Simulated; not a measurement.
The system is VSe2.

```
Se V
1.0
     3.35500    0.00000    0.00000
    -1.67750    2.90552    0.00000
     0.00000    0.00000    6.13400
Se V
2 1
Direct
  0.66667 0.33333 0.75000
  0.33333 0.66667 0.25000
  0.00000 0.00000 0.00000
```

Base run:

* Program: an electronic-structure code
* Functional: LDA
* Potentials or basis: built-in PAW
* Cutoff: 420 eV (not typed: the program's choice for these potentials)
* k mesh: 9 × 9 × 5
* Occupations: fermi-dirac, width 0.05 eV
* Spin: collinear spin, ferromagnetic start
* Starting moments: [0.0, 0.0, 2.0] μB

Its results: band gap on the k mesh none (metal or under the smearing width); pressure -5.0 GPa; net moment 0.00 μB per cell; largest force 0.086 eV/Å.

Q: The run is repeated on the same cell with these changes: functional from LDA to r2SCAN; cutoff from 420 eV (not typed: the program's choice for these potentials) to 500 eV (not typed: the program's choice for these potentials). What comes out?

A: Band gap on the k mesh none (metal or under the smearing width); pressure 3.9 GPa; net moment 1.05 μB per cell; site moments Se -0.12; V +1.17 μB; largest force 0.167 eV/Å.

Caveats: the PAW data sets come from PBE, with cores solved anew for the run's functional, which leaves a small shift of forces and pressure; the starting moments weren't kept (some runs); the magnetic or orbital state may not be the lowest (some runs).

Wall times with 3 atoms in the input: LDA band structure, 13 s; r2SCAN band structure, 29 s. They ran on 2 threads of AMD EPYC 7R43 (Zen 3). Launch command: `dft run input.yaml --threads 2 --pin off --max-ram 5632MiB --backend cpu --events-out ev --progress --plain --runs-dir out`. Each time covers all that its run computed. The hosts were shared, so the times are rough. The program was a development build.
